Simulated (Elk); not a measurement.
The system is MoSe2.

```
Mo Se
1.0
     3.28800    0.00000    0.00000
    -1.64400    2.84749    0.00000
     0.00000    0.00000   12.90000
Mo Se
2 4
Direct
  0.66667 0.33333 0.75000
  0.33333 0.66667 0.25000
  0.66667 0.33333 0.37500
  0.33333 0.66667 0.87500
  0.66667 0.33333 0.12500
  0.33333 0.66667 0.62500
```

Base run:

- Program: Elk 11.2.3 (patched build)
- Functional: TB-mBJ
- Potentials or basis: APW+lo
- rgkmax: 8
- k mesh: 9 × 9 × 2
- Occupations: fermi-dirac, width 0.05 eV
- Spin: no spin polarisation

Its results: band gap on the k mesh 0.98 eV, indirect (least direct gap 1.40 eV).

Q: The run is repeated on the same cell with these changes: functional from TB-mBJ to PBEsol. What comes out?

A: Band gap on the k mesh 0.87 eV, indirect (least direct gap 1.38 eV).

Caveats: some core charge leaks from the spheres; this is a model potential without an energy functional, so only levels have meaning (some runs).

Wall-clock times with 6 atoms in the input: PBEsol band structure, 3.2 min; TB-mBJ band structure, 29 min. They ran on 8 threads of Intel Xeon at 2.5 GHz (Skylake/Cascade Lake). The times give a sense of scale, and aren't a controlled comparison. The hosts were shared with other jobs.
